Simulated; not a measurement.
Structure: RbCNO (Ima2) from a database structure, at its r2SCAN minimum. Space group Ima2 (No. 46), orthorhombic; a = 7.386 Å, b = 6.242 Å, c = 6.305 Å in the conventional setting, 18.17 Å³ an atom. Rb has 4 O at 3.05–3.07 Å and 4 N at 3.05–3.07 Å; C has 1 N at 1.19 Å and 1 O at 1.22 Å; N has 1 C at 1.19 Å and 4 Rb at 3.05–3.07 Å; O has 1 C at 1.22 Å and 4 Rb at 3.05–3.07 Å.

```cif
data_structure
_symmetry_space_group_name_H-M 'Ima2'
_symmetry_Int_Tables_number 46
_cell_length_a 7.3858
_cell_length_b 6.2421
_cell_length_c 6.3049
_cell_angle_alpha 90.000
_cell_angle_beta 90.000
_cell_angle_gamma 90.000
_cell_volume 290.68
loop_
_atom_site_label
_atom_site_type_symbol
_atom_site_symmetry_multiplicity
_atom_site_Wyckoff_symbol
_atom_site_fract_x
_atom_site_fract_y
_atom_site_fract_z
_atom_site_occupancy
Rb1 Rb 4 a 0.00000 0.00000 0.24843 1
C1 C 4 b 0.75000 0.49884 0.25141 1
N1 N 4 b 0.75000 0.36634 0.38652 1
O1 O 4 b 0.25000 0.13580 0.61363 1
```

The questions ask for values computed with an electronic-structure code on this geometry. Spin-unpolarised throughout; all numbers are computed.

Given (6×6×6 mesh): With PBE the valence top lies at X and the conduction bottom at Γ, 4.75 eV higher; the smallest vertical gap, at Γ, is 4.84 eV.

Problem. What does r2SCAN give for the gap (6×6×6 mesh)?

Solution. The r2SCAN gap is indirect, 5.22 eV (X to Γ), below the direct gap of 5.30 eV at Γ. The gap differs by +0.47 eV from PBE's.

Problem. How does the gap change from PBE to HSE06 (4×4×4)?

Solution. HSE06 gives an indirect gap of 6.16 eV, from X to Γ; the least direct gap is 6.24 eV at Γ. The gap differs by +1.40 eV from PBE's.

Problem. What does PBE0 give for the gap (4×4×4 mesh)?

Solution. The PBE0 gap is indirect, 6.92 eV (X to Γ), below the direct gap of 7.01 eV at Γ. The gap differs by +2.17 eV from PBE's.

Problem. How strongly does the crystal screen a field with clamped ions (r2SCAN)?

Solution. ε∞: 2.08, 2.39 and 2.41 along x, y and z. Born charges, averaged over directions: Rb +1.23, C +1.09, N -1.14, O -1.18 e.

The runs are scalar-relativistic, without spin-orbit coupling.

The meshes of the hybrids are coarse, so their gaps aren't converged to the digits shown.

Run times: 7 timed runs behind this (inputs of 8 atoms) took 3.9 s to 2.1 min of wall time each (median 24 s), on 4 threads of AMD EPYC 9R45 (Zen 5). For example: PBE band structure, 3.9 s; r2SCAN single point, 5 s; PBE relaxation, 18 s; r2SCAN relaxation, 24 s; PBE0 single point, 51 s; HSE06 single point, 52 s. Launch command: `dft run input.yaml --threads 4 --pin off --max-ram 5529MiB --backend cpu --events-out ev --progress --plain --runs-dir out`. This isn't a like-for-like benchmark. The hosts were shared, so the times are rough. The program was a development build.
